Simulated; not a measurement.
## P3N5 — ¹⁴N nuclear quadrupole resonance

Cell: a Materials Project structure (computed, not necessarily an observed phase), atoms as given.

```cif
data_P3N5
_symmetry_space_group_name_H-M 'C2/c'
_symmetry_Int_Tables_number 15
_cell_length_a 8.1121
_cell_length_b 5.8504
_cell_length_c 9.1636
_cell_angle_alpha 90.000
_cell_angle_beta 115.758
_cell_angle_gamma 90.000
loop_
_atom_site_label
_atom_site_type_symbol
_atom_site_symmetry_multiplicity
_atom_site_Wyckoff_symbol
_atom_site_fract_x
_atom_site_fract_y
_atom_site_fract_z
P1 P 4 e 0.5000 0.0174 0.2500
P2 P 8 f 0.6340 0.7039 0.5552
N7 N 8 f 0.3553 0.1445 0.5998
N8 N 8 f 0.6310 0.1393 0.1912
N13 N 4 a 0.0000 0.0000 0.5000
```

One atom of each set is listed; the run and its k-mesh use a cell of 16 atoms with edges of 5.00, 5.00, 9.16 Å.

Method: Kohn–Sham DFT, PBE, plane waves and PAW, scalar-relativistic, 420 eV cutoff, Γ-centred 6×6×4 k-points, Fermi–Dirac smearing 0.02 eV.

¹⁴N: I = 1, Q = 20.44 mb (year-2017 value). Static lattice, zero field.

Task: Predict the zero-field ¹⁴N lines of each site.

Result: For I = 1 the lines are ν± = (3/4)|C_Q|(1 ± η/3) and ν₀ = |C_Q|η/2.

```tsv
site	atoms	V_zz (10²¹ V/m²)	C_Q (MHz)	η	line frequencies (MHz)
N7	4	-7.90	-3.91	0.03	0.0600, 2.90, 2.96
N8	4	6.16	3.04	0.17	0.264, 2.15, 2.41
N13	2	7.22	3.57	0.42	0.748, 2.30, 3.05
```

At N7 V_zz stands upright on the plane through its three neighbours (within 4°). At N8 V_zz runs parallel to the line that joins its two neighbours (within 3°). At N13 V_zz points along the line of its two bonds (within 2°).

At this cell the PBE pressure is 7 GPa, so with PBE the cell would grow if it were relaxed. The entry's cell may itself be off. The largest force is 0.4 eV/Å, so the atoms aren't at the calculated equilibrium and relaxing them would move these values.

The run behind this (16 atoms in its input) took 50 s of wall time on one thread of Arm Neoverse V1. The command was `dft run input.yaml --threads 1 --pin off --max-ram 2560MiB --backend cpu --events-out ev --progress --plain --runs-dir out`. The host was shared, and the program was a development build.
